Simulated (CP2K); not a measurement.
Runs of CP2K 2026.2 on CrN. It takes space group F-43m (No. 216, cubic). Conventional cell: a = 4.400 Å, b = 4.400 Å, c = 4.400 Å, α = 90.00°, β = 90.00°, γ = 90.00°. Cr (site symmetry -43m) has 4 N at 1.91 Å as nearest neighbours. N (site symmetry -43m) has 4 Cr at 1.91 Å as nearest neighbours. The cell comes from a database or a generator and needn't be the stable form of this composition.

```csv
level,potentials or basis,smearing,EPS_DEFAULT,NGRIDS,points a segment of the path (NPOINTS),bands added on the path,CUTOFF of the grids,gap on the mesh (eV),moment (μB)
SCAN,"POTENTIAL_UZH Cr GTH-SCAN-q14, N GTH-SCAN-q5; TZVP-MOLOPT-SCAN-GTH basis",fermi-dirac 0.05 eV,1.0E-9,5,10,6,675 Ry,none,2.22
r2SCAN,"POTENTIAL_UZH Cr GTH-SCAN-q14, N GTH-SCAN-q5; TZVP-MOLOPT-SCAN-GTH basis",fermi-dirac 0.05 eV,1.0E-9,5,8,6,675 Ry,none,2.22
TASK,"POTENTIAL_UZH Cr GTH-SCAN-q14, N GTH-SCAN-q5; TZVP-MOLOPT-SCAN-GTH basis",fermi-dirac 0.1 eV,1.0E-9,4,10,4,675 Ry,none,(a)
LDA,"GTH_POTENTIALS Cr GTH-PADE-q14, N GTH-PADE-q5; TZVP-MOLOPT-SR-GTH, TZVP-MOLOPT-PBE-GTH basis",fermi-dirac 0.0259 eV,1.0E-10,4,6,4,500 Ry,none,1.93
```

Alike in all rows: task band structure; spin collinear, ferromagnetic start; cell as given; k mesh 10 × 10 × 10.

Q: Estimate the missing entries.

A: (a) 2.99.

Caveats: the basis of atomic orbitals isn't converged, which shifts pressures, moduli and gaps; a cell with one magnetic atom can't hold antiferromagnetic order, which such compounds often take.

A k mesh can miss the band edges.

A gap of «none» marks a metal or a gap under the smearing width.

Not every run made on this cell is shown here.

Wall times with 2 atoms in the input: LDA band structure, 2.2 min; r2SCAN band structure, 5.1 min; SCAN band structure, 6.9 min; TASK band structure, 15 min. They ran on one thread of Arm Neoverse V2. Launch command: `OMP_NUM_THREADS=1 cp2k.psmp -i crn_bands.inp -o crn_bands.out`. The times give a sense of scale, and aren't a controlled comparison. The hosts were shared, so the times are rough.
